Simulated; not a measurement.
A crystal relaxed with r2SCAN in a PAW code has space group P-3m1 (No. 164) and a = 4.724 Å, c = 7.862 Å.

| atom | site | x | y | z |
| --- | --- | --- | --- | --- |
| Sr | 1a | 0.0000 | 0.0000 | 0.0000 |
| Mg | 2d | 0.3333 | 0.6667 | 0.6274 |
| Xx | 2d | 0.3333 | 0.6667 | 0.2581 |

The r2SCAN gap is indirect, 1.36 eV (Γ to M), below the direct gap of 2.12 eV at Γ. HSE06 gives an indirect gap of 1.51 eV, from Γ to M; the least direct gap is 2.19 eV at Γ. With PBE the valence top lies at Γ and the conduction bottom at M, 0.99 eV higher; the smallest vertical gap, at Γ, is 1.58 eV. Meshes: r2SCAN 6×6×4, HSE06 6×6×2, PBE 6×6×4. r2SCAN's ε∞ is 8.4 along x and y, 8.5 along z.

Question: Which element is Xx?
A. Sb
B. N
C. As
D. Ta

Answer: A. Xx is Sb: a 5-atom cell of SrMg₂Sb₂ started from a crystallographic database. Around Sr lie 6 Sb at 3.40 Å; around Mg lie 4 Sb at 2.87–2.90 Å; around Sb lie 4 Mg at 2.87–2.90 Å and 3 Sr at 3.40 Å.

No spin polarisation and no zero-point or thermal motion.

No spin-orbit coupling is included; it can move band edges with weight on the heavy atoms by tenths of an eV.

The meshes of the hybrids are coarse, so their gaps aren't converged to the digits shown.

For a response run the program warns that the ground state's bands aren't all converged, so ε∞ carries an extra error.

Run times: 8 timed runs behind this (inputs of 5 atoms) needed 3.1 s to 2.5 min of wall time each (median 15 s), on 2 threads of AMD EPYC 7R13 (Zen 3), plus one NVIDIA H100 GPU for 3 of the runs. For example: PBE band structure, 6 s on 2 threads; HSE06 single point, 1.8 min on one NVIDIA H100 GPU, with 2 threads. This isn't a like-for-like benchmark. The hosts were shared, so the times are rough. The program was a development build.
